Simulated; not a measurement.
# Which way does HBr + KCl ⇌ HCl + KBr run?

Plane-wave DFT with scalar-relativistic PAW potentials, cutoff 420 eV, Γ-centred meshes chosen by cell and gap, Gaussian smearing with energies taken to zero width. Every cell was relaxed (cell and atoms) in a run of its own, within the symmetry of its start. Functional: PBE+D3(BJ).

Total energies hold large constants for each element; a whole number of eV per atom of each element is taken off below, which cancels in a balanced reaction.

| compound | lowest structure computed | structures tried | V (Å³/atom) | gap on mesh (eV) | E (eV per formula unit, common shift removed) |
| --- | --- | --- | --- | --- | --- |
| HBr | Cmc2_1 | 4 | 22.50 | 4.72 | -0.7546 |
| KCl | Fm-3m | 1 | 30.73 | 5.24 | -4.6088 |
| HCl | Cmc2_1 | 4 | 19.36 | 5.89 | -1.5379 |
| KBr | Fm-3m | 1 | 35.38 | 4.48 | -3.9110 |

Question: Work out the reaction energy at 0 K.

Answer: ΔE = E(HCl) + E(KBr) − E(HBr) − E(KCl) = -0.085 eV, or -8.2 kJ per mole of reaction (-21.4 meV/atom). The right side is lower: H takes Cl and K takes Br. Pauling's electronegativities (K 0.82, H 2.2; Br 2.96, Cl 3.16) would pair K with Cl, the most ionic bond; the result goes the other way, so matching of sizes, lattice energies or covalent bonding outweigh it. All four are computed as solids; where they are solids at ordinary conditions entropy changes little, while the two hydrogen compounds are gases or liquids there; with one on each side their heats of sublimation and entropies cancel only in part. A lower structure that wasn't tried would shift the value, and mixed crystals may lie lower than either side.

Time and hardware: 4 timed runs behind this (PBE+D3(BJ) cell relaxation; inputs of 2 to 4 atoms) took 5 to 31 s of wall time each, on 1 to 2 threads of Arm Neoverse V1. Launch command of the longest: `dft run input.yaml --threads 1 --pin off --max-ram 2560MiB --backend cpu --events-out ev --progress --plain --runs-dir out`. The hosts were shared, so the times are rough. The program was a development build.
